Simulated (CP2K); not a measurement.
Crystal: CoO.

```xyz
2
Lattice="3.0144 0.0000 0.0000 1.5072 2.6105 0.0000 1.5072 0.8702 2.4612" Properties=species:S:1:pos:R:3 pbc="T T T"
Co    0.0000    0.0000    0.0000
O     3.0144    1.7404    1.2306
```

Base run:

- Program: CP2K 2026.2
- Functional: PBE
- Potentials or basis: POTENTIAL_UZH Co GTH-SCAN-q17, O GTH-SCAN-q6; DZVP-MOLOPT-SR-GTH basis
- Density cutoff: 8163 eV
- k mesh: 11 × 11 × 11
- Occupations: fermi-dirac, width 0.05 eV
- Spin: collinear spin, ferromagnetic start
- Starting moments: [2.0, 0.0] μB

Its results: pressure -0.6 GPa; site moments Co +2.66; O +0.33 μB.

Task: After a change of settings the same cell gave: pressure -2.5 GPa; site moments Co +2.67; O +0.33 μB. Which change was it?
A. potentials or basis from POTENTIAL_UZH Co GTH-SCAN-q17, O GTH-SCAN-q6; DZVP-MOLOPT-SR-GTH basis to GTH_POTENTIALS Co GTH-BLYP-q17, O GTH-BLYP-q6; DZVP-MOLOPT-SR-GTH basis; potentials from Co GTH-SCAN-q17 of POTENTIAL_UZH, O GTH-SCAN-q6 of POTENTIAL_UZH to Co GTH-BLYP-q17 of GTH_POTENTIALS, O GTH-BLYP-q6 of GTH_POTENTIALS
B. potentials or basis from POTENTIAL_UZH Co GTH-SCAN-q17, O GTH-SCAN-q6; DZVP-MOLOPT-SR-GTH basis to POTENTIAL_UZH Co GTH-PBE0-q17, O GTH-PBE0-q6; DZVP-MOLOPT-SR-GTH basis; potentials from Co GTH-SCAN-q17 of POTENTIAL_UZH, O GTH-SCAN-q6 of POTENTIAL_UZH to Co GTH-PBE0-q17 of POTENTIAL_UZH, O GTH-PBE0-q6 of POTENTIAL_UZH
C. potentials or basis from POTENTIAL_UZH Co GTH-SCAN-q17, O GTH-SCAN-q6; DZVP-MOLOPT-SR-GTH basis to GTH_POTENTIALS Co GTH-PADE-q17, O GTH-PADE-q6; DZVP-MOLOPT-SR-GTH basis; potentials from Co GTH-SCAN-q17 of POTENTIAL_UZH, O GTH-SCAN-q6 of POTENTIAL_UZH to Co GTH-PADE-q17 of GTH_POTENTIALS, O GTH-PADE-q6 of GTH_POTENTIALS
D. potentials or basis from POTENTIAL_UZH Co GTH-SCAN-q17, O GTH-SCAN-q6; DZVP-MOLOPT-SR-GTH basis to GTH_POTENTIALS Co GTH-PBE-q17, O GTH-PBE-q6; DZVP-MOLOPT-SR-GTH basis; potentials from Co GTH-SCAN-q17 of POTENTIAL_UZH, O GTH-SCAN-q6 of POTENTIAL_UZH to Co GTH-PBE-q17 of GTH_POTENTIALS, O GTH-PBE-q6 of GTH_POTENTIALS

Result: C.

Caveats: the potentials were made for another functional, which shifts forces and pressure; the basis of atomic orbitals isn't converged, which shifts pressures, moduli and gaps; a cell with one magnetic atom can't hold antiferromagnetic order, which such compounds often take.

Run times: 5 timed runs behind this (PBE band structure; inputs of 2 atoms) took 98 s to 2.4 min of wall time each (median 2.3 min), on one thread of Arm Neoverse V2. Launch command: `OMP_NUM_THREADS=1 cp2k.psmp -i coo_bands.inp -o coo_bands.out`. The hosts were shared with other jobs.
